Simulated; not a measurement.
A crystal relaxed with r2SCAN has space group I-42m (No. 121) and a = 5.484 Å, c = 12.188 Å.

| atom | site | x | y | z |
| --- | --- | --- | --- | --- |
| Zn | 2a | 0.0000 | 0.0000 | 0.0000 |
| Xx | 4d | 0.0000 | 0.5000 | 0.2500 |
| Sn | 2b | 0.5000 | 0.5000 | 0.0000 |
| S | 8i | 0.7442 | 0.2558 | 0.3854 |

The r2SCAN gap is direct at Γ: 0.67 eV. The HSE06 gap is direct at Γ: 1.34 eV. With PBE the gap is 0.30 eV and direct, at Γ. Meshes: r2SCAN 6×6×6, HSE06 4×4×4, PBE 6×6×6.

Problem. Which element is Xx?
A. Au
B. Cu
C. Li
D. Ag

Solution. D. Xx is Ag: ZnAg2SnS4 (I-42m) from a database of computed structures. Around Zn lie 4 S at 2.35 Å; around Ag lie 4 S at 2.55 Å; around Sn lie 4 S at 2.43 Å; around S lie 1 Zn at 2.35 Å and 1 Sn at 2.43 Å and 2 Ag at 2.55 Å.

The values are computed, spin-unpolarised, and not measurements.

The runs are scalar-relativistic, without spin-orbit coupling.

Timing: 6 timed runs behind this (inputs of 8 atoms) took 21 s to 4 min of wall time each (median 48 s), on 4 threads of Arm Neoverse V1. The hosts were shared, so the times are rough. The program was a development build.
